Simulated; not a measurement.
WO₃: what a change does to the field gradients

Base: a measured structure from the Crystallography Open Database (COD), ions relaxed with PBE at fixed cell.

```
W O
1.0
     7.29800    0.00000    0.00000
    -3.64900    6.32025    0.00000
     0.00000    0.00000    3.89900
W O
3 9
Direct
  0.50000 0.00000 0.00000
  0.50000 0.50000 0.00000
  0.00000 0.50000 0.00000
  0.50000 0.00000 0.50000
  0.50000 0.50000 0.50000
  0.00000 0.50000 0.50000
  0.21157 0.42313 0.00000
  0.78843 0.21157 0.00000
  0.57687 0.78843 0.00000
  0.78843 0.57687 0.00000
  0.21157 0.78843 0.00000
  0.42313 0.21157 0.00000
```

Atoms are numbered from 1 in the order listed; like atoms form one site, named after its first atom.

Method: Kohn–Sham DFT, PBE, plane waves and PAW, scalar-relativistic, 420 eV cutoff, Γ-centred 4×4×6 k-points, Fermi–Dirac smearing 0.02 eV.

Q: Variant: atom 7 (O) moved by 0.15 Å along (0.150, 0.000, 0.000) Å. What happens to the gradients (10²¹ V/m²)?

A: 

```csv
site,atoms,V_zz base,η base,V_zz variant,η variant
W1,1,18.84,0.51,18.92,0.62
W2,2,18.84,0.51,-33.3,0.73
W3,3,18.84,0.51,-22.9,0.18
O4,4,4.43,0.02,4.43,0.26
O5,5,4.43,0.02,4.81,0.56
O6,6,4.43,0.02,4.17,0.52
O7,7,2.00,0.14,2.36,0.26
O8,8,2.00,0.14,2.06,0.25
O9,9,2.00,0.14,2.15,0.15
O10,10,2.00,0.14,2.13,0.03
O11,11,2.00,0.14,1.84,0.40
O12,12,2.00,0.14,2.09,0.08
```

The largest change of V_zz along a kept axis is on O5, from 4.43 to 4.81. The whole tensor moves most on W2, by 23.66 along its most changed direction. In per cent, |V_zz| changes by 0 on W, -8 to +18 on O (all sites that start above 0.5, bar those whose gradient vanishes or changes sign or whose main axis turns by over 40°). Where |V_zz| stays above 0.1 and the axes keep their order, η moves most on O5, from 0.02 to 0.56. On O9, O12, O7 V_xx and V_yy change places (or their axes turn by over 50°), so the two values of η hide a larger change. On W2, W3 the largest principal value lies along another axis in the second run, so the two V_zz can't be compared directly. The number of symmetry-distinct sites goes from 3 to 12.

Without spin–orbit coupling the gradients at and beside W can be off by some per cent, at some sites by more.
For the base: At this cell the PBE pressure is 3.0 GPa (principal stresses up to 9 GPa in size), so it isn't the equilibrium cell of PBE.
For the variant: At this cell the PBE pressure is 4 GPa (principal stresses up to 15 GPa in size), so it isn't the equilibrium cell of PBE. With a gap of 0.4 eV on this mesh, the gradients can still move by some per cent as the k-mesh gets denser. The atoms aren't relaxed after the move (largest force 5.5 eV/Å).

Run times: of two timed runs behind this (inputs of 12 atoms), the shorter took 19 s of wall time and the longer 56 s, on one thread of Arm Neoverse V2. Launch command: `dft run input.yaml --threads 1 --pin off --max-ram 2560MiB --backend cpu --events-out ev --progress --plain --runs-dir out`. The hosts were shared, and the program was a development build.
